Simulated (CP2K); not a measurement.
# TiPd (Pm-3m) in CP2K: notebook

Runs on TiPd. Level: PBEsol. Tasks: single point, equation of state.

Program: CP2K 2026.2. These are calculated values, not measurements. Logs are shortened: lines on timing, memory, paths and dates and some standing lists are left out, and cuts for length are marked.

## 1. The crystal as given

Symmetry: Pm-3m, No. 221, cubic system. The conventional cell has a = 3.180 Å, b = 3.180 Å, c = 3.180 Å, α = 90.00°, β = 90.00°, γ = 90.00°. Pd (site symmetry m-3m) has 8 Ti at 2.75 Å as nearest neighbours. Ti (site symmetry m-3m) has 8 Pd at 2.75 Å as nearest neighbours.

## 2. Single point, PBEsol, 16.08 Å³/atom

Input file tipd_eos.inp:

```
&GLOBAL
  PROJECT tipd_eos
  RUN_TYPE ENERGY_FORCE
  PRINT_LEVEL LOW
&END GLOBAL
&FORCE_EVAL
  METHOD QS
  STRESS_TENSOR ANALYTICAL
  &DFT
    BASIS_SET_FILE_NAME BASIS_MOLOPT_UZH
    POTENTIAL_FILE_NAME POTENTIAL_UZH
    &MGRID
      CUTOFF 500
      REL_CUTOFF 60
      NGRIDS 4
    &END MGRID
    &QS
      METHOD GPW
      EPS_DEFAULT 1.0E-10
    &END QS
    &KPOINTS
      SCHEME MONKHORST-PACK 8 8 8
      GAMMA_CENTERED T
      SYMMETRY T
      SYMMETRY_BACKEND SPGLIB
    &END KPOINTS
    &SCF
      SCF_GUESS ATOMIC
      EPS_SCF 1.0E-6
      MAX_SCF 100
      ADDED_MOS 16
      CHOLESKY OFF
      EPS_EIGVAL 1.0E-7
      &DIAGONALIZATION ON
        ALGORITHM STANDARD
      &END DIAGONALIZATION
      &MIXING ON
        METHOD BROYDEN_MIXING
        ALPHA 0.4
        BETA 1.5
        NBUFFER 8
      &END MIXING
      &SMEAR ON
        METHOD FERMI_DIRAC
        ELECTRONIC_TEMPERATURE 300.56
      &END SMEAR
    &END SCF
    &XC
      &XC_FUNCTIONAL
        &GGA_X_PBE_SOL
        &END GGA_X_PBE_SOL
        &GGA_C_PBE_SOL
        &END GGA_C_PBE_SOL
      &END XC_FUNCTIONAL
    &END XC
    &PRINT
      &KPOINTS ON
      &END KPOINTS
      &MULLIKEN ON
      &END MULLIKEN
      &MO ON
        ENERGIES T
        OCCUPATION_NUMBERS T
        &EACH
          QS_SCF 0
        &END EACH
        ADD_LAST NUMERIC
      &END MO
    &END PRINT
  &END DFT
  &SUBSYS
    &CELL
      ABC 3.1800000000 3.1800000000 3.1800000000
      ALPHA_BETA_GAMMA 90.0000000000 90.0000000000 90.0000000000
      PERIODIC XYZ
    &END CELL
    &COORD
      Pd  0.0000000000 0.0000000000 0.0000000000
      Ti  1.5900000000 1.5900000000 1.5900000000
    &END COORD
    &KIND Pd
      BASIS_SET TZVP-MOLOPT-PBE-GTH-q18
      POTENTIAL GTH-PBE-q18
    &END KIND
    &KIND Ti
      BASIS_SET TZVP-MOLOPT-PBE-GTH-q12
      POTENTIAL GTH-PBE-q12
    &END KIND
    &PRINT
      &ATOMIC_COORDINATES ON
      &END ATOMIC_COORDINATES
      &CELL ON
      &END CELL
    &END PRINT
  &END SUBSYS
  &PRINT
    &FORCES ON
    &END FORCES
    &STRESS_TENSOR ON
    &END STRESS_TENSOR
  &END PRINT
&END FORCE_EVAL
```

Potentials or basis: POTENTIAL_UZH Pd GTH-PBE-q18, Ti GTH-PBE-q12; TZVP-MOLOPT-PBE-GTH basis.

Launch:

```sh
$ OMP_NUM_THREADS=1 cp2k.psmp -i tipd_eos.inp -o tipd_eos.out
```

tipd_eos.out:

```text

 CP2K| version string:                                       CP2K version 2026.2
 CP2K| Input file name                                              tipd_eos.inp

 GLOBAL| Force Environment number                                              1
 GLOBAL| Basis set file name                                    BASIS_MOLOPT_UZH
 GLOBAL| Potential file name                                       POTENTIAL_UZH
 GLOBAL| MM Potential file name                                     MM_POTENTIAL
 GLOBAL| Coordinate file name                                      __STD_INPUT__
 GLOBAL| Method name                                                        CP2K
 GLOBAL| Project name                                                   tipd_eos
 GLOBAL| Run type                                                   ENERGY_FORCE
 GLOBAL| FFT library                                                       FFTW3
 GLOBAL| Diagonalization library                                       ScaLAPACK
 GLOBAL| Cholesky decomposition library                                ScaLAPACK
 GLOBAL| DGEMM library                                                      BLAS
 GLOBAL| Direct generalized diagonalization requested                          F
 GLOBAL| Matrix multiplication library                                 ScaLAPACK
 GLOBAL| Global print level                                                  LOW
 GLOBAL| Total number of message passing processes                             1
 GLOBAL| Number of threads for this process                                    1
 GLOBAL| CPU model name                                 Intel(R) Xeon(R) 6975P-C

 CELL| Volume [angstrom^3]:                                            32.157432
 CELL| Vector a [angstrom]:       3.180     0.000     0.000   |a| =     3.180000
 CELL| Vector b [angstrom]:       0.000     3.180     0.000   |b| =     3.180000
 CELL| Vector c [angstrom]:       0.000     0.000     3.180   |c| =     3.180000
 CELL| Angle (b,c), alpha [degree]:                                    90.000000
 CELL| Angle (a,c), beta  [degree]:                                    90.000000
 CELL| Angle (a,b), gamma [degree]:                                    90.000000
 CELL| Numerically orthorhombic:                                             YES
 CELL| Periodicity                                                           XYZ

 CELL_REF| Volume [angstrom^3]:                                        32.157432
 CELL_REF| Vector a [angstrom     3.180     0.000     0.000   |a| =     3.180000
 CELL_REF| Vector b [angstrom     0.000     3.180     0.000   |b| =     3.180000
 CELL_REF| Vector c [angstrom     0.000     0.000     3.180   |c| =     3.180000
 CELL_REF| Angle (b,c), alpha [degree]:                                90.000000
 CELL_REF| Angle (a,c), beta  [degree]:                                90.000000
 CELL_REF| Angle (a,b), gamma [degree]:                                90.000000
 CELL_REF| Numerically orthorhombic:                                         YES
 CELL_REF| Periodicity                                                       XYZ

[... 8 lines left out ...]
 TOTAL NUMBERS AND MAXIMUM NUMBERS

  Total number of            - Atomic kinds:                                   2
                             - Atoms:                                          2
                             - Shell sets:                                     2
                             - Shells:                                        22
                             - Primitive Cartesian functions:                 13
                             - Cartesian basis functions:                     82
                             - Spherical basis functions:                     70

  Maximum angular momentum of- Orbital basis functions:                        3
                             - Local part of the GTH pseudopotential:          2
                             - Non-local part of the GTH pseudopotential:      4

 MODULE QUICKSTEP: ATOMIC COORDINATES IN ANGSTROM

   Atom Kind Element         X             Y             Z       Z(eff)     Mass
      1    1 Pd   46      0.000000      0.000000      0.000000  18.0000 106.4200
      2    2 Ti   22      1.590000      1.590000      1.590000  12.0000  47.8670

 SCF PARAMETERS         Density guess:                                    ATOMIC
                        --------------------------------------------------------
                        max_scf:                                             100
[... 7 lines left out ...]
                        --------------------------------------------------------
                        level_shift [a.u.]:                             0.000000
                        added MOs                                        16    0
                        --------------------------------------------------------
                        Mixing method:                            BROYDEN_MIXING
[... 29 lines left out ...]
  Core density on regular grids:               29.9999999989       -0.0000000011
  Total charge density on r-space grids:       -0.0000000012
  Total charge density g-space grids:          -0.0000000012

  Overlap energy of the core charge distribution:               0.00000000000000
  Self energy of the core charge distribution:               -327.78386994780857
  Core Hamiltonian energy:                                     79.73058585055237
  Hartree energy:                                              83.16114630271203
  Exchange-correlation energy:                                -19.62834144386759
  Electronic entropic energy:                                  -0.00033123891068
  Fermi energy:                                                 0.48529316441722

  Total energy:                                              -184.52081047709362
  Total energy (extrapolated to T->0):                       -184.52064485763827

 MO| EIGENVALUES AND OCCUPATION NUMBERS FOR K POINT 1
 MO|
 MO|  Index      Eigenvalue [a.u.]        Eigenvalue [eV]             Occupation
 MO|      1              -2.632552             -71.635390               2.000000
 MO|      2              -1.619600             -44.071560               2.000000
 MO|      3              -1.378511             -37.511191               2.000000
 MO|      4              -1.378502             -37.510946               2.000000
 MO|      5              -1.378502             -37.510946               2.000000
 MO|      6              -0.749929             -20.406593               2.000000
[... 171 lines left out ...]
 MO|     30               1.560244              42.456400               0.000000
 MO|     31               1.634159              44.467728               0.000000
 MO| Sum:                                                              32.000000
 MO| E(Fermi):            0.485293 a.u.         13.205499 eV
 MO| Band gap:            0.023794 a.u.          0.647468 eV

 MO| EIGENVALUES AND OCCUPATION NUMBERS FOR K POINT 6
 MO|
 MO|  Index      Eigenvalue [a.u.]        Eigenvalue [eV]             Occupation
 MO|      1              -2.632614             -71.637064               2.000000
 MO|      2              -1.619982             -44.081948               2.000000
 MO|      3              -1.378589             -37.513307               2.000000
 MO|      4              -1.377991             -37.497029               2.000000
 MO|      5              -1.377979             -37.496718               2.000000
 MO|      6              -0.750250             -20.415349               2.000000
[... 134 lines left out ...]
 MO|     30               1.496082              40.710459               0.000000
 MO|     31               1.568917              42.692406               0.000000
 MO| Sum:                                                              31.999421
 MO| E(Fermi):            0.485293 a.u.         13.205499 eV
 MO| Band gap:            0.031915 a.u.          0.868455 eV

 MO| EIGENVALUES AND OCCUPATION NUMBERS FOR K POINT 10
 MO|
 MO|  Index      Eigenvalue [a.u.]        Eigenvalue [eV]             Occupation
 MO|      1              -2.632674             -71.638710               2.000000
 MO|      2              -1.620377             -44.092709               2.000000
 MO|      3              -1.378617             -37.514077               2.000000
 MO|      4              -1.377461             -37.482613               2.000000
 MO|      5              -1.377456             -37.482473               2.000000
 MO|      6              -0.750767             -20.429402               2.000000
[... 171 lines left out ...]
 MO|     30               1.368674              37.243526               0.000000
 MO|     31               1.437759              39.123417               0.000000
 MO| Sum:                                                              29.999995
 MO| E(Fermi):            0.485293 a.u.         13.205499 eV

 [... the levels of further k-points ...]

 !-----------------------------------------------------------------------------!
                     Mulliken Population Analysis

 #  Atom  Element  Kind  Atomic population                           Net charge
       1     Pd       1         18.121887                             -0.121887
       2     Ti       2         11.878113                              0.121887
 # Total charge                             30.000000                  0.000000

 !-----------------------------------------------------------------------------!

 ENERGY| Total FORCE_EVAL ( QS ) energy [hartree]           -184.520810484182618

 FORCES| Atomic forces [hartree/bohr]
 FORCES|   Atom     x               y               z               |f|
 FORCES|      1  2.02407477E-11  2.02066244E-11  2.03936002E-11   3.51268340E-11
 FORCES|      2  1.82447880E-12  1.86111182E-12  1.68515673E-12   3.10358072E-12
 FORCES| Sum     2.20652265E-11  2.20677362E-11  2.20787570E-11
 FORCES| Total atomic force                                       3.82273555E-11

 STRESS| Analytical stress tensor [bar]
 STRESS|                        x                   y                   z
 STRESS|      x       -6.12195546009E+04  -8.08823701010E-06  -8.47555139147E-06
 STRESS|      y       -8.08823701010E-06  -6.12195546007E+04  -8.55937198161E-06
 STRESS|      z       -8.47555139147E-06  -8.55937198161E-06  -6.12195546007E+04
 STRESS| 1/3 Trace                                            -6.12195546007E+04
 STRESS| Determinant                                          -2.29440719964E+14

 STRESS| Eigenvectors and eigenvalues of the analytical stress tensor [bar]
 STRESS|                        1                   2                   3
 STRESS| Eigenvalues  -6.12195546175E+04  -6.12195545927E+04  -6.12195545920E+04
 STRESS|      x           0.577706340279     -0.755211150649     -0.309695822279
 STRESS|      y           0.572228276826      0.645283380391     -0.506126622687
 STRESS|      z           0.582074036186      0.115175852187      0.804937475504
```

It took 58 s on 1 thread of Intel Xeon 6975P-C (Granite Rapids), shared host; peak memory 0.41 GiB.

What came out:

```
Free energy            : -5021.0666 eV
Pressure               : -6.1 GPa
Band gap on the k mesh : none (metal or under the smearing width)
Mulliken charges       : Pd -0.12; Ti +0.12 e
```

Caveat: Mulliken charges move with the basis; the potentials were made for another functional, which shifts forces and pressure; the basis of atomic orbitals isn't converged, which shifts pressures, moduli and gaps.

## 3. Single point, PBEsol, 15.76 Å³/atom (volume scaled by 0.98)

tipd_eos.inp: that of step 2 with these lines changed.

```diff
@@ -11,2 +11,3 @@
     POTENTIAL_FILE_NAME POTENTIAL_UZH
+    WFN_RESTART_FILE_NAME previous-RESTART.kp
     &MGRID
@@ -27,3 +28,3 @@
     &SCF
-      SCF_GUESS ATOMIC
+      SCF_GUESS RESTART
       EPS_SCF 1.0E-6
@@ -72,3 +73,3 @@
     &CELL
-      ABC 3.1800000000 3.1800000000 3.1800000000
+      ABC 3.1586570750 3.1586570750 3.1586570750
       ALPHA_BETA_GAMMA 90.0000000000 90.0000000000 90.0000000000
@@ -78,3 +79,3 @@
       Pd  0.0000000000 0.0000000000 0.0000000000
-      Ti  1.5900000000 1.5900000000 1.5900000000
+      Ti  1.5793285375 1.5793285375 1.5793285375
     &END COORD
```

Potentials or basis: POTENTIAL_UZH Pd GTH-PBE-q18, Ti GTH-PBE-q12; TZVP-MOLOPT-PBE-GTH basis.

Launch:

```sh
$ OMP_NUM_THREADS=1 cp2k.psmp -i tipd_eos.inp -o tipd_eos.out
```

Run time: 44 s. Hardware: 1 thread of Intel Xeon 6975P-C (Granite Rapids), shared host; peak memory 0.41 GiB.

The run converged. Its results:

- Free energy: -5021.0852 eV
- Pressure: -3.1 GPa
- Band gap on the k mesh: none (metal or under the smearing width)
- Mulliken charges: Pd -0.11; Ti +0.11 e

Caveat: Mulliken charges move with the basis; the potentials were made for another functional, which shifts forces and pressure; the basis of atomic orbitals isn't converged, which shifts pressures, moduli and gaps.

## 4. Single point, PBEsol, 16.40 Å³/atom (volume scaled by 1.02)

tipd_eos.inp: that of step 3 with these lines changed.

```diff
@@ -73,3 +73,3 @@
     &CELL
-      ABC 3.1586570750 3.1586570750 3.1586570750
+      ABC 3.2010602164 3.2010602164 3.2010602164
       ALPHA_BETA_GAMMA 90.0000000000 90.0000000000 90.0000000000
@@ -79,3 +79,3 @@
       Pd  0.0000000000 0.0000000000 0.0000000000
-      Ti  1.5793285375 1.5793285375 1.5793285375
+      Ti  1.6005301082 1.6005301082 1.6005301082
     &END COORD
```

Launch:

```sh
$ OMP_NUM_THREADS=1 cp2k.psmp -i tipd_eos.inp -o tipd_eos.out
```

It took 59 s on 1 thread of Intel Xeon 6975P-C (Granite Rapids), shared host; peak memory 0.4 GiB.

The run converged. Its results:

```
Free energy            : -5021.0365 eV
Pressure               : -8.8 GPa
Band gap on the k mesh : none (metal or under the smearing width)
Mulliken charges       : Pd -0.13; Ti +0.13 e
```

Caveat: Mulliken charges move with the basis; the potentials were made for another functional, which shifts forces and pressure; the basis of atomic orbitals isn't converged, which shifts pressures, moduli and gaps.

## 5. Single point, PBEsol, 15.44 Å³/atom (volume scaled by 0.96)

tipd_eos.inp: that of step 4 with these lines changed.

```diff
@@ -73,3 +73,3 @@
     &CELL
-      ABC 3.2010602164 3.2010602164 3.2010602164
+      ABC 3.1370217585 3.1370217585 3.1370217585
       ALPHA_BETA_GAMMA 90.0000000000 90.0000000000 90.0000000000
@@ -79,3 +79,3 @@
       Pd  0.0000000000 0.0000000000 0.0000000000
-      Ti  1.6005301082 1.6005301082 1.6005301082
+      Ti  1.5685108792 1.5685108792 1.5685108792
     &END COORD
```

Launch:

```sh
$ OMP_NUM_THREADS=1 cp2k.psmp -i tipd_eos.inp -o tipd_eos.out
```

Wall time 56 s (1 thread of Intel Xeon 6975P-C (Granite Rapids), shared host); peak memory 0.41 GiB.

The run converged. Its results:

| Item | Value |
| --- | --- |
| Free energy | -5021.0910 eV |
| Pressure | 0.3 GPa |
| Band gap on the k mesh | none (metal or under the smearing width) |
| Mulliken charges | Pd -0.11; Ti +0.11 e |

Caveat: Mulliken charges move with the basis; the potentials were made for another functional, which shifts forces and pressure; the basis of atomic orbitals isn't converged, which shifts pressures, moduli and gaps.

## 6. Single point, PBEsol, 16.72 Å³/atom (volume scaled by 1.04)

tipd_eos.inp: that of step 5 with these lines changed.

```diff
@@ -73,3 +73,3 @@
     &CELL
-      ABC 3.1370217585 3.1370217585 3.1370217585
+      ABC 3.2218469041 3.2218469041 3.2218469041
       ALPHA_BETA_GAMMA 90.0000000000 90.0000000000 90.0000000000
@@ -79,3 +79,3 @@
       Pd  0.0000000000 0.0000000000 0.0000000000
-      Ti  1.5685108792 1.5685108792 1.5685108792
+      Ti  1.6109234520 1.6109234520 1.6109234520
     &END COORD
```

Potentials or basis: POTENTIAL_UZH Pd GTH-PBE-q18, Ti GTH-PBE-q12; TZVP-MOLOPT-PBE-GTH basis.

Launch:

```sh
$ OMP_NUM_THREADS=1 cp2k.psmp -i tipd_eos.inp -o tipd_eos.out
```

It took 57 s on 1 thread of Intel Xeon 6975P-C (Granite Rapids), shared host; peak memory 0.4 GiB.

It converged, with:

* Free energy: -5020.9962 eV
* Pressure: -11.2 GPa
* Band gap on the k mesh: none (metal or under the smearing width)
* Mulliken charges: Pd -0.14; Ti +0.14 e

Caveat: Mulliken charges move with the basis; the potentials were made for another functional, which shifts forces and pressure; the basis of atomic orbitals isn't converged, which shifts pressures, moduli and gaps.

## 7. Single point, PBEsol, 15.11 Å³/atom (volume scaled by 0.94)

tipd_eos.inp: that of step 6 with these lines changed.

```diff
@@ -73,3 +73,3 @@
     &CELL
-      ABC 3.2218469041 3.2218469041 3.2218469041
+      ABC 3.1150838257 3.1150838257 3.1150838257
       ALPHA_BETA_GAMMA 90.0000000000 90.0000000000 90.0000000000
@@ -79,3 +79,3 @@
       Pd  0.0000000000 0.0000000000 0.0000000000
-      Ti  1.6109234520 1.6109234520 1.6109234520
+      Ti  1.5575419129 1.5575419129 1.5575419129
     &END COORD
```

Launch:

```sh
$ OMP_NUM_THREADS=1 cp2k.psmp -i tipd_eos.inp -o tipd_eos.out
```

Run time: 48 s. Hardware: 1 thread of Intel Xeon 6975P-C (Granite Rapids), shared host; peak memory 0.41 GiB.

Results (log left out):

- Free energy: -5021.0823 eV
- Pressure: 4.1 GPa
- Band gap on the k mesh: none (metal or under the smearing width)
- Mulliken charges: Pd -0.10; Ti +0.10 e

Caveat: Mulliken charges move with the basis; the potentials were made for another functional, which shifts forces and pressure; the basis of atomic orbitals isn't converged, which shifts pressures, moduli and gaps.

## 8. Single point, PBEsol, 17.04 Å³/atom (volume scaled by 1.06)

tipd_eos.inp: that of step 7 with these lines changed.

```diff
@@ -73,3 +73,3 @@
     &CELL
-      ABC 3.1150838257 3.1150838257 3.1150838257
+      ABC 3.2423687753 3.2423687753 3.2423687753
       ALPHA_BETA_GAMMA 90.0000000000 90.0000000000 90.0000000000
@@ -79,3 +79,3 @@
       Pd  0.0000000000 0.0000000000 0.0000000000
-      Ti  1.5575419129 1.5575419129 1.5575419129
+      Ti  1.6211843877 1.6211843877 1.6211843877
     &END COORD
```

Launch:

```sh
$ OMP_NUM_THREADS=1 cp2k.psmp -i tipd_eos.inp -o tipd_eos.out
```

It took 44 s on 1 thread of Intel Xeon 6975P-C (Granite Rapids), shared host; peak memory 0.4 GiB.

Results (log left out):

| Quantity | Value |
| --- | --- |
| Free energy | -5020.9468 eV |
| Pressure | -13.4 GPa |
| Band gap on the k mesh | none (metal or under the smearing width) |
| Mulliken charges | Pd -0.14; Ti +0.14 e |

Caveat: Mulliken charges move with the basis; the potentials were made for another functional, which shifts forces and pressure; the basis of atomic orbitals isn't converged, which shifts pressures, moduli and gaps.

## 9. Equation of state, PBEsol

Potentials or basis: POTENTIAL_UZH Pd GTH-PBE-q18, Ti GTH-PBE-q12; TZVP-MOLOPT-PBE-GTH basis.

No new run: the results of the series are fitted here.

Results:

```
Equilibrium volume                      : 15.46 Å³/atom
Bulk modulus                            : 171 GPa
Pressure derivative of the bulk modulus : 4.5
```

Energy against volume, from the lowest point:
| volume (Å³/atom) | energy (meV/atom) |
| --- | --- |
| 15.114 | 4.34 |
| 15.436 | 0.00 |
| 15.757 | 2.87 |
| 16.079 | 12.18 |
| 16.400 | 27.22 |
| 16.722 | 47.39 |
| 17.043 | 72.09 |

Caveat: the potentials were made for another functional, which shifts forces and pressure; the basis of atomic orbitals isn't converged, which shifts pressures, moduli and gaps.
